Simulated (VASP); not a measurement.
CdAg:

```
CELL_PARAMETERS angstrom
3.33000 0.00000 0.00000
0.00000 3.33000 0.00000
0.00000 0.00000 3.33000
ATOMIC_POSITIONS crystal
Cd 0.50000 0.50000 0.50000
Ag 0.00000 0.00000 0.00000
```

* Program: VASP 6.6.1
* Task: single point
* Functional: PBE
* Potentials or basis: VASP PAW PBE potentials, release 64 (Cd, Ag)
* Cutoff: 900 eV
* k mesh: 12 × 12 × 12
* Occupations: fermi-dirac, width 0.05 eV
* Spin: no spin polarisation

On this cell: pressure 4.8 GPa; largest force zero by symmetry; band gap on the k mesh none (metal or under the smearing width).

The same run follows on a disturbed copy (grid = ENCUT=900 k=12x12x12 ISMEAR=-1 SIGMA=0.05 PREC=Accurate EDIFF=1e-08 LREAL=False ADDGRID=False LASPH=True; atoms moved at random, drawn with an rms of 0.1 Å):

```xyz
2
Lattice="3.3300 0.0000 0.0000 0.0000 3.3300 0.0000 0.0000 0.0000 3.3300" Properties=species:S:1:pos:R:3 pbc="T T T"
Cd    1.7633    1.7162    1.6688
Ag    0.0377    0.0545    0.0027
```

What does the disturbed cell give?

The energy (extrapolated to zero smearing) moves by +3.6 meV/atom; pressure 4.9 GPa; largest force 0.237 eV/Å; band gap on the k mesh none (metal or under the smearing width).

Forces in eV/Å, atoms in the order of the input:
```
Cd  -0.237  0.013 -0.005
Ag   0.237 -0.013  0.005
```

Stress tensor (GPa, compression positive):
```
 4.82 -0.01  0.01
-0.01  4.97  0.00
 0.01  0.00  4.97
```

Run times: of two timed runs behind this (PBE single point; inputs of 2 atoms), the shorter took 39 s of wall time and the longer 5.8 min, on one MPI rank of Intel Xeon 6975P-C (Granite Rapids). Launch command: `mpirun -np 1 vasp_std > vasp.out`. The hosts were shared with other jobs.
